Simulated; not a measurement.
Structures of PIr2: which is lowest?

Plane-wave DFT with scalar-relativistic PAW potentials, cutoff 420 eV, Γ-centred meshes chosen by cell and gap, Gaussian smearing with energies taken to zero width. Every cell was relaxed (cell and atoms) in a run of its own, within the symmetry of its start. Functional: PBE.

Relaxed structures (starts from databases or built by putting these elements on another compound's sites):
A. Fm-3m, 3 atoms in the computed cell, a = 5.586 Å; sites (symmetry × multiplicity) P m-3m × 4, Ir -43m × 8; start: database
B. P4_2/mnm, 6 atoms in the computed cell, a = 5.230 Å, c = 3.570 Å; sites (symmetry × multiplicity) P m.mm × 2, Ir m.2m × 4; start: built
C. P1, 6 atoms in the computed cell, a = 4.129 Å, b = 4.498 Å, c = 5.207 Å, α = 100.1°, β = 90.7°, γ = 103.7°; sites (symmetry × multiplicity) P 1 × 1 + 1 × 1, Ir 1 × 1 + 1 × 1 + 1 × 1 + 1 × 1; start: built
D. Pnnm, 6 atoms in the computed cell, a = 3.730 Å, b = 6.410 Å, c = 3.727 Å; sites (symmetry × multiplicity) P ..2/m × 2, Ir ..m × 4; start: built

Task: Rank them by energy. Could pressure change the order?

Result:
```csv
structure,group,E − E(lowest) (meV/atom),V (Å³/atom),gap on mesh (eV)
A,Fm-3m,0.0,14.52,0.00
D,Pnnm,198,14.85,0.00
C,P1,257,15.39,0.00
B,P4_2/mnm,577,16.28,0.00
```

A is lowest, 198 meV/atom under D. The lowest is also the densest of these, so pressure wouldn't bring one of the others in at first order. Other structures may lie lower than all of these, and vibrations aren't counted.

Spin-orbit coupling is left out, which matters for the bands of heavy elements.

Timing: 5 timed runs behind this (PBE cell relaxation; inputs of 3 to 6 atoms) took 11 s to 6.3 min of wall time each (median 46 s), on one thread of Arm Neoverse V1 or Intel Xeon 6975P-C (Granite Rapids). Launch command: `dft run input.yaml --threads 1 --pin off --max-ram 2560MiB --backend cpu --events-out ev --progress --plain --runs-dir out`. The hosts were shared with other jobs. The program was a development build.
